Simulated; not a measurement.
# Vacancy hop by nudged elastic band: Ta$_{2}$Se

Input:

```yaml
crystal:
  lattice:
    - [6.718124, 0.0, 0.0]
    - [0.0, 6.718124, 0.0]
    - [0.0, 0.0, 9.785569]
  atoms:
    - { symbol: Ta, position: [0.12491821, 0.12505814, 0.75385125] }
    - { symbol: Ta, position: [0.37676984, 0.37122176, 0.24376871] }
    - { symbol: Se, position: [0.13182534, 0.12102118, 0.36497169] }
    - { symbol: Se, position: [0.37802709, 0.3727054, 0.63476362] }
    - { symbol: Ta, position: [0.37817016, 0.37742167, 0.9203798] }
    - { symbol: Ta, position: [0.12124274, 0.62104957, 0.75717909] }
    - { symbol: Ta, position: [0.37116002, 0.87311903, 0.24372141] }
    - { symbol: Se, position: [0.12634936, 0.62019758, 0.36888252] }
    - { symbol: Se, position: [0.37200497, 0.87935046, 0.63216803] }
    - { symbol: Ta, position: [0.13075528, 0.62750879, 0.0745221] }
    - { symbol: Ta, position: [0.37558678, 0.87282118, 0.92349483] }
    - { symbol: Ta, position: [0.62594306, 0.12666322, 0.75689204] }
    - { symbol: Ta, position: [0.87764048, 0.38144018, 0.246311] }
    - { symbol: Se, position: [0.62324858, 0.12383431, 0.36358032] }
    - { symbol: Se, position: [0.87383784, 0.37089283, 0.62950311] }
    - { symbol: Ta, position: [0.62514417, 0.12660255, 0.07752564] }
    - { symbol: Ta, position: [0.87861347, 0.37433097, 0.92040861] }
    - { symbol: Ta, position: [0.62066809, 0.62670574, 0.75560982] }
    - { symbol: Ta, position: [0.87118864, 0.88036591, 0.24417944] }
    - { symbol: Se, position: [0.62634472, 0.62495315, 0.3627242] }
    - { symbol: Se, position: [0.88114764, 0.87974762, 0.63519751] }
    - { symbol: Ta, position: [0.62639311, 0.62765825, 0.07928808] }
    - { symbol: Ta, position: [0.87477743, 0.87534951, 0.92835617] }
kpoints:
  mp_grid: { grid: [2, 2, 2] }
magnetization:
  spin_polarized: false
scf:
  occupations: { method: gaussian, width: 0.1 }
hamiltonian:
  pseudopotentials: { kind: paw }
  xc: pbe
basis:
  ecutwfc: 420
neb:
  images: 3
  relax_end_points: true
  climbing: true
  f_tol: 0.05
  max_iterations: 40
  order_check: false
  final_atoms:
    - { symbol: Ta, position: [0.12491821, 0.12505814, 0.75385125] }
    - { symbol: Ta, position: [0.37676984, 0.37122176, 0.24376871] }
    - { symbol: Se, position: [0.13182534, 0.12102118, 0.36497169] }
    - { symbol: Se, position: [0.37802709, 0.3727054, 0.63476362] }
    - { symbol: Ta, position: [0.37817016, 0.37742167, 0.9203798] }
    - { symbol: Ta, position: [0.12124274, 0.62104957, 0.75717909] }
    - { symbol: Ta, position: [0.37116002, 0.87311903, 0.24372141] }
    - { symbol: Se, position: [0.12634936, 0.62019758, 0.36888252] }
    - { symbol: Se, position: [0.37200497, 0.87935046, 0.63216803] }
    - { symbol: Ta, position: [0.13075528, 0.62750879, 0.0745221] }
    - { symbol: Ta, position: [0.11866912, 1.12770336, 1.07505208] }
    - { symbol: Ta, position: [0.62594306, 0.12666322, 0.75689204] }
    - { symbol: Ta, position: [0.87764048, 0.38144018, 0.246311] }
    - { symbol: Se, position: [0.62324858, 0.12383431, 0.36358032] }
    - { symbol: Se, position: [0.87383784, 0.37089283, 0.62950311] }
    - { symbol: Ta, position: [0.62514417, 0.12660255, 0.07752564] }
    - { symbol: Ta, position: [0.87861347, 0.37433097, 0.92040861] }
    - { symbol: Ta, position: [0.62066809, 0.62670574, 0.75560982] }
    - { symbol: Ta, position: [0.87118864, 0.88036591, 0.24417944] }
    - { symbol: Se, position: [0.62634472, 0.62495315, 0.3627242] }
    - { symbol: Se, position: [0.88114764, 0.87974762, 0.63519751] }
    - { symbol: Ta, position: [0.62639311, 0.62765825, 0.07928808] }
    - { symbol: Ta, position: [0.87477743, 0.87534951, 0.92835617] }
```

Launch command:

```bash
dft run input.yaml --threads 4 --pin off --max-ram 8192MiB --backend cpu --events-out ev --progress --plain --runs-dir out
```

Origin of the cell: a database entry, scaled a little.

The cell is 2×2×1 cells of Ta2Se with one Ta taken out; atom 11 (Ta) hops into the empty site, 2.85 Å away before the end points are relaxed. All atoms were shaken by about 0.02 Å first.

Output (shortened):

```
SCF iter   1: F=—  HF=-192743.418184 eV  Δρ=6.90e-3  dr2=2.53e-1  defer=2
SCF iter   2: F=—  HF=-192743.397412 eV  Δρ=4.01e-3  dr2=8.69e-2  defer=2
SCF iter   3: F=—  HF=-192743.388559 eV  Δρ=5.67e-4  dr2=3.21e-3  defer=2
[… 3 lines left out …]
SCF iter   7: F=—  HF=-192743.388037 eV  Δρ=1.40e-5  dr2=2.44e-6  defer=2
SCF iter   8: F=—  HF=-192743.388037 eV  Δρ=5.23e-6  dr2=2.54e-7  defer=2
SCF iter   9: F=-192743.388037 eV  HF=-192743.388037 eV  Δρ=2.05e-6  dr2=5.39e-8
NEB iter   1: max|band force component| = 9.655e-1 eV/Å  barrier→ = 1.3020 eV  barrier← = 1.3020 eV  Δτ_max = 0.1996 Å  (57 SCF iters)
NEB iter   2: max|band force component| = 2.427e0 eV/Å  barrier→ = 2.4365 eV  barrier← = 2.4365 eV  Δτ_max = 0.1009 Å  (30 SCF iters)
NEB iter   3: max|band force component| = 4.771e-1 eV/Å  barrier→ = 0.9808 eV  barrier← = 0.9808 eV  CI = image 2  Δτ_max = 0.1977 Å  (29 SCF iters)
NEB iter   4: max|band force component| = 3.475e-1 eV/Å  barrier→ = 0.9513 eV  barrier← = 0.9513 eV  CI = image 2  Δτ_max = 0.1000 Å  (27 SCF iters)
NEB iter   5: max|band force component| = 1.485e-1 eV/Å  barrier→ = 0.9217 eV  barrier← = 0.9217 eV  CI = image 2  Δτ_max = 0.0996 Å  (24 SCF iters)
NEB iter   6: max|band force component| = 1.761e-1 eV/Å  barrier→ = 0.9293 eV  barrier← = 0.9293 eV  CI = image 2  Δτ_max = 0.0500 Å  (21 SCF iters)
NEB iter   7: max|band force component| = 1.440e-1 eV/Å  barrier→ = 0.9236 eV  barrier← = 0.9236 eV  CI = image 2  Δτ_max = 0.0996 Å  (20 SCF iters)
NEB iter   8: max|band force component| = 1.499e-1 eV/Å  barrier→ = 0.9294 eV  barrier← = 0.9294 eV  CI = image 2  Δτ_max = 0.0999 Å  (22 SCF iters)
NEB iter   9: max|band force component| = 1.274e-1 eV/Å  barrier→ = 0.9204 eV  barrier← = 0.9204 eV  CI = image 2  Δτ_max = 0.1973 Å  (21 SCF iters)
NEB iter  10: max|band force component| = 1.210e-1 eV/Å  barrier→ = 0.9330 eV  barrier← = 0.9330 eV  CI = image 2  Δτ_max = 0.0609 Å  (24 SCF iters)
NEB iter  11: max|band force component| = 1.213e-1 eV/Å  barrier→ = 0.9324 eV  barrier← = 0.9324 eV  CI = image 2  Δτ_max = 0.0078 Å  (21 SCF iters)
NEB iter  12: max|band force component| = 8.241e-2 eV/Å  barrier→ = 0.9300 eV  barrier← = 0.9300 eV  CI = image 2  Δτ_max = 0.0184 Å  (19 SCF iters)
NEB iter  13: max|band force component| = 4.974e-2 eV/Å  barrier→ = 0.9277 eV  barrier← = 0.9277 eV  CI = image 2  Δτ_max = 0.0000 Å  (22 SCF iters)
--- NEB band (5 images, 13 band iterations, 337 SCF iterations, 89 more in tests of the images' electronic states and relaxations of end points) ---
  forward barrier  = 0.927653 eV
  backward barrier = 0.927653 eV
  lagrangian_above_aufbau_ev (what the smearing adds, to first order; not taken off the barriers): saddle image -0.024764 eV, end points -0.043911 and -0.043907 eV
  climbing image's point = of an order that was not read
  energies are F+E_penalty+E_count in eV, relative to image 0
  image     s (Å)  Δ vs image 0  max|band force component| (eV/Å)
      0    0.0000      0.000000                                 —
      1    0.4971      0.502188                          3.566e-2
  *   2    0.9941      0.927653                          4.974e-2
      3    1.8994      0.924963                          4.913e-2
      4    2.8047     -0.000000                                 —
```

The converged band:

```
image  path over all atoms (Å)  ΔF (eV)  Ta x     y  z (Å)
    0                     0.00    0.000  2.49  5.91   9.08
    1                     0.50    0.502  2.23  6.18   9.31
    2                     0.99    0.928  1.94  6.47   9.60
    3                     1.90    0.925  1.38  7.02  10.01
    4                     2.80    0.000  0.88  7.53  10.49
```

Highest image (2), forces in eV/Å:

```xyz
23
Lattice="6.718 0.000 0.000 0.000 6.718 0.000 0.000 0.000 9.786" Properties=species:S:1:pos:R:3:forces:R:3 pbc="T T T" image=2
Ta    0.788    0.898    7.274   -0.013    0.013   -0.007
Ta    2.532    2.483    2.339    0.002   -0.004    0.001
Se    0.853    0.833    3.577    0.006   -0.006    0.009
Se    2.494    2.591    6.222    0.011   -0.005   -0.008
Ta    2.523    2.552    9.050    0.049    0.032    0.010
Ta    0.780    4.242    7.445    0.021    0.019   -0.011
Ta    2.527    5.877    2.447   -0.005    0.005    0.001
Se    0.856    4.160    3.587    0.009    0.002   -0.001
Se    2.495    5.908    6.224    0.013   -0.013    0.028
Ta    0.809    4.151    0.770    0.027    0.016   -0.014
Ta    1.938    6.465    9.604    0.016   -0.016    0.008
Ta    4.162    0.906    7.445   -0.019   -0.021   -0.011
Ta    5.916    2.488    2.373   -0.003    0.003    0.020
Se    4.244    0.829    3.587   -0.002   -0.009   -0.001
Se    5.802    2.602    6.181    0.006   -0.006    0.003
Ta    4.253    0.877    0.770   -0.016   -0.027   -0.014
Ta    5.936    2.468    9.072   -0.025    0.025   -0.009
Ta    4.126    4.278    7.463   -0.019    0.019   -0.005
Ta    5.920    5.872    2.339    0.004   -0.002    0.001
Se    4.233    4.171    3.590    0.001   -0.001    0.003
Se    5.813    5.909    6.222    0.005   -0.011   -0.008
Ta    4.177    4.227    0.725   -0.035    0.035   -0.004
Ta    5.851    5.881    9.050   -0.032   -0.049    0.010
```

Barrier of this path: 0.93 eV forwards, 0.93 eV backwards, after 13 band iterations.

Caveats: no moments, though an odd count or open d shells may carry them; no spin-orbit coupling, though heavy elements are present; the k mesh is coarse if the cell is a metal; a small cell with a neutral vacancy and no spin, whose shape can make like sites unlike; the cell is held at a rescaled volume, and strain moves barriers; the hop was drawn among near neighbours and need not be the easiest path; few images and a loose tolerance, and neither the top nor the ends were tested for their order.

The run took 10 min on 4 threads of Intel(R) Xeon(R) Platinum 8259CL CPU @ 2.50GHz (Skylake/Cascade Lake), on a shared host, peak memory 3 GiB, from the program's own first density.
